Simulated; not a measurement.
## K₂ZnP₂O₇: gradients before and after relaxing the atoms

Start: a structure deposited in the COD, atoms as given.

```cif
data_K2ZnP2O7
_symmetry_space_group_name_H-M 'P4_2/mnm'
_symmetry_Int_Tables_number 136
_cell_length_a 7.8580
_cell_length_b 7.8580
_cell_length_c 11.3220
_cell_angle_alpha 90.000
_cell_angle_beta 90.000
_cell_angle_gamma 90.000
loop_
_atom_site_label
_atom_site_type_symbol
_atom_site_symmetry_multiplicity
_atom_site_Wyckoff_symbol
_atom_site_fract_x
_atom_site_fract_y
_atom_site_fract_z
K1 K 4 f 0.8092 0.1908 0.5000
K5 K 4 g 0.8510 0.1490 0.0000
Zn Zn 4 d 0.5000 0.0000 0.2500
P P 8 j 0.1367 0.1367 0.2844
O21 O 8 j 0.1368 0.1368 0.1545
O29 O 16 k 0.2998 0.0804 0.3363
O45 O 4 e 0.0000 0.0000 0.3302
```

One atom of each set is listed.

All values are calculated (DFT, PBE, plane waves and PAW, scalar-relativistic, 420 eV cutoff, Γ-centred 3×3×2 k-points, Fermi–Dirac smearing 0.02 eV), not measured.

The largest force at the start is 3.8 eV/Å. Relaxing the ions at fixed cell moves them by 0.101 Å at most (atom 30, O) and 0.066 Å rms.

```
site  moved (Å)                         first shell before                          first shell after  V_zz before (10²¹ V/m²)  η before
  K1      0.053                         8 O at 2.59–2.95 Å                         8 O at 2.62–2.89 Å                     2.40      0.65
  K5      0.000                              8 O at 2.85 Å                         8 O at 2.79–2.83 Å                    -1.67      0.67
  Zn      0.000                              4 O at 1.96 Å                              4 O at 1.97 Å                     5.80      0.00
   P      0.013                         4 O at 1.47–1.61 Å                         4 O at 1.51–1.64 Å                     6.72      0.16
 O21      0.031                              1 P at 1.47 Å                              1 P at 1.51 Å                     6.76      0.10
 O29      0.101  1 P at 1.48 Å, 1 Zn at 1.96 Å, angle 127°  1 P at 1.55 Å, 1 Zn at 1.97 Å, angle 121°                     8.50      0.31
 O45      0.077                  2 P at 1.61 Å, angle 142°                  2 P at 1.64 Å, angle 138°                    13.21      0.28
```

**Question.** What are V_zz and η after the relaxation?

**Answer.** 

```
site  V_zz after  η after  change of V_zz
  K1        1.83     0.73           -0.57
  K5       -1.44     0.77           +0.23
  Zn        3.90     0.00           -1.90
   P        5.83     0.42           -0.89
 O21        8.21     0.06           +1.45
 O29        9.43     0.43           +0.93
 O45       13.28     0.41           +0.07
```

The largest change of V_zz is on Zn, from 5.80 to 3.90. In per cent, |V_zz| changes by -24 to -14 on K, -33 on Zn, -13 on P, +1 to +21 on O (all sites that start above 0.5). Where |V_zz| stays above 0.1, η moves most on P, from 0.16 to 0.42. Forces this large mark an entry whose positions are poorly determined or wrongly transcribed.

The database entry as given showed forces above 3 eV/Å or a pressure above 30 GPa, though relaxing it moves no atom far.

Time and hardware: of two timed runs behind this (inputs of 48 atoms), the shorter took 1.7 min of wall time and the longer 6.8 min, on one thread of Intel Xeon Platinum 8259CL (Skylake/Cascade Lake). Launch command: `dft run input.yaml --threads 1 --pin off --max-ram 3072MiB --backend cpu --events-out ev --progress --plain --runs-dir out`. The hosts were shared, and the program was a development build.
